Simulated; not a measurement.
# MnRh under changes of volume

One of the cells (14.103 Å³/atom); the others are scaled copies at fixed shape and fractional positions:

```xyz
2
Lattice="3.0440 0.0000 0.0000 0.0000 3.0440 0.0000 0.0000 0.0000 3.0440" Properties=species:S:1:pos:R:3 pbc="T T T"
Rh    1.5220    1.5220    1.5220
Mn    0.0000    0.0000    0.0000
```

- Program: an electronic-structure code
- Functional: PBEsol
- Potentials or basis: all-electron LAPW, scalar-relativistic
- Cutoff: 277 eV (chosen from the basis error)
- Basis error allowed: 0.001 eV/atom
- k mesh: 9 × 9 × 9
- Occupations: fermi-dirac, width 0.05 eV
- Spin: collinear spin, ferromagnetic start
- Starting moments: [0.6, 4.0] μB

```tsv
volume (Å³/atom)	energy over the lowest point (meV/atom)	pressure (GPa)	moment (μB per cell)
13.257	0.00	1.2	4.03
13.539	1.84	-3.1	4.04
13.821	10.87	-6.9	4.06
14.103	26.04	-10.2	4.08
14.385	46.70	-13.2	4.09
14.667	?	?	?
14.949	102.36	-18.1	4.10
```

What does the run at 14.667 Å³/atom give?

Energy over the lowest point 72.34 meV/atom; pressure -15.8 GPa; moment 4.09 μB per cell.

Worked out: A Birch-Murnaghan fit of order 3 (a polynomial in V^(-2/3)) to the other rows has its minimum at 13.33 Å³/atom with B0 = V·E''(V) = 206 GPa and B' = 4.7. It gives 72.37 meV/atom at 14.667 Å³/atom, against the run's 72.34, and -dE/dV = -15.8 GPa, against -15.8. A parabola through the other rows of the moment, of slope 0.0243 μB per Å³/atom there, gives 4.10 μB, against the run's 4.09.

Energies are extrapolated to zero smearing.

Timing: 7 timed runs behind this (PBEsol single point; inputs of 2 atoms) took 12 to 15 s of wall time each (median 14 s), on 2 threads of Intel Xeon Platinum 8375C (Ice Lake). Launch command: `dft run input.yaml --threads 2 --pin off --max-ram 6144MiB --backend cpu --events-out ev --progress --plain --runs-dir out`. The hosts were shared, so the times are rough. The program was a development build.
